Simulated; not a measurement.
# ZrPt3: properties at the relaxed cell

One table from this session's results is given with a row withheld; the runs are named, their logs left out.

Method: DFT PBEsol, scalar-relativistic, plane waves, PAW.

1 further run of the same task is left out (set aside as unsound or not needed).

### The starting structure

The structure is cubic, space group Pm-3m (No. 221). Conventional cell: a = 3.997 Å, b = 3.997 Å, c = 3.997 Å, α = 90.00°, β = 90.00°, γ = 90.00°. Zr (site symmetry m-3m) is surrounded by 12 Pt at 2.83 Å. Pt (site symmetry 4/mmm) is surrounded by 4 Zr at 2.83 Å and 8 Pt at 2.83 Å.

Coordinates:

```cif
data_structure
_symmetry_space_group_name_H-M 'P 1'
_symmetry_Int_Tables_number 1
_cell_length_a 3.9970
_cell_length_b 3.9970
_cell_length_c 3.9970
_cell_angle_alpha 90.000
_cell_angle_beta 90.000
_cell_angle_gamma 90.000
_cell_volume 63.86
loop_
_atom_site_label
_atom_site_type_symbol
_atom_site_fract_x
_atom_site_fract_y
_atom_site_fract_z
_atom_site_occupancy
Zr1 Zr 0.00000 0.00000 0.00000 1
Pt1 Pt 0.00000 0.50000 0.50000 1
Pt2 Pt 0.50000 0.00000 0.50000 1
Pt3 Pt 0.50000 0.50000 0.00000 1
```

It is the result of an earlier relaxation at this level (volume 15.96 Å³/atom; gap on the mesh: none (metal)).

The first run:

input.yaml

```yaml
crystal:
  lattice:
    - [3.9970241021, 0.0, 0.0]
    - [0.0, 3.9970241021, 0.0]
    - [0.0, 0.0, 3.9970241021]
  atoms:
    - { symbol: Zr, position: [0.0, 0.0, 0.0] }
    - { symbol: Pt, position: [0.0, 0.5, 0.5] }
    - { symbol: Pt, position: [0.5, 0.0, 0.5] }
    - { symbol: Pt, position: [0.5, 0.5, 0.0] }
basis:
  ecutwfc: 420
kpoints:
  mp_grid: { grid: [10, 10, 10] }
  band_path:
    path:
      - [[0.0, 0.0, 0.0], [0.0, 0.5, 0.0], [0.5, 0.5, 0.0], [0.0, 0.0, 0.0], [0.5, 0.5, 0.5], [0.0, 0.5, 0.0]]
      - [[0.5, 0.5, 0.5], [0.5, 0.5, 0.0]]
    npoints: 14
hamiltonian:
  xc: pbesol
scf:
  occupations: { method: gaussian, width: 0.1 }
  n_extra_bands: 10
output:
  forces: true
  stress: true
  eigenvalues: true
  populations: true
  dos: { projected: true, de: 0.02, nscf_kmesh: { grid: [15, 15, 15] } }
  bader: true
  write_density: true
  write_potential: true
  elf: true
  volumetric_format: npy
```

Run with:

```console
dft run input.yaml --threads 1 --pin off --max-ram 2560MiB --backend cpu --events-out ev --progress --plain --runs-dir out
```

Steps of the session up to this table: Electronic structure at the relaxed geometry; The cell as listed, for comparison; Point at V/V0 = 0.97; Volume × 1.03; The cell scaled to 0.94 of its volume; Volume × 1.06; The cell scaled to 0.91 of its volume; Volume × 1.10; The cell scaled to 0.88 of its volume.

One table of the session follows, with a row left open; its other results are not shown here.

It belongs to the step «Equation of state». 

| volume (Å³/atom) | energy above the lowest point (meV/atom) | pressure (GPa) |
| --- | --- | --- |
| 14.049 | 229.6 | 43.55 |
| 14.528 | 120.9 | 29.61 |
| 15.006 | ? | ? |
| 15.485 | 11.8 | 8.16 |
| 15.964 | 0.0 | -0.03 |
| 16.443 | 10.7 | -6.89 |
| 16.922 | 40.1 | -12.63 |
| 17.561 | 103.3 | -18.82 |

Estimate the missing values for volume (Å³/atom) = 15.006.

Worked estimate for «energy above the lowest point (meV/atom)». A straight line through the neighbours (14.528, 120.9) and (15.485, 11.8) gives 120.9 + (11.8 − 120.9) × (15.006 − 14.528) / (15.485 − 14.528) = 66.4; a parabola fitted to 4 rows on both sides gives 50.3.

The run gave: energy above the lowest point (meV/atom): 50.4; pressure (GPa): 17.94. In «energy above the lowest point (meV/atom)» the line misses by +16.0 and the parabola by -0.1.

Caveats from the session: The projections leave out shells that the potentials don't hold, such as empty d states.

Wall times with 4 atoms in the input, where recorded: PBEsol single point (9 runs), 6.1 to 46 s each; PBEsol cell relaxation, 35 s. They ran on one thread of Arm Neoverse V1. The times give a sense of scale, and aren't a controlled comparison. The hosts were shared with other jobs. The program was a development build.
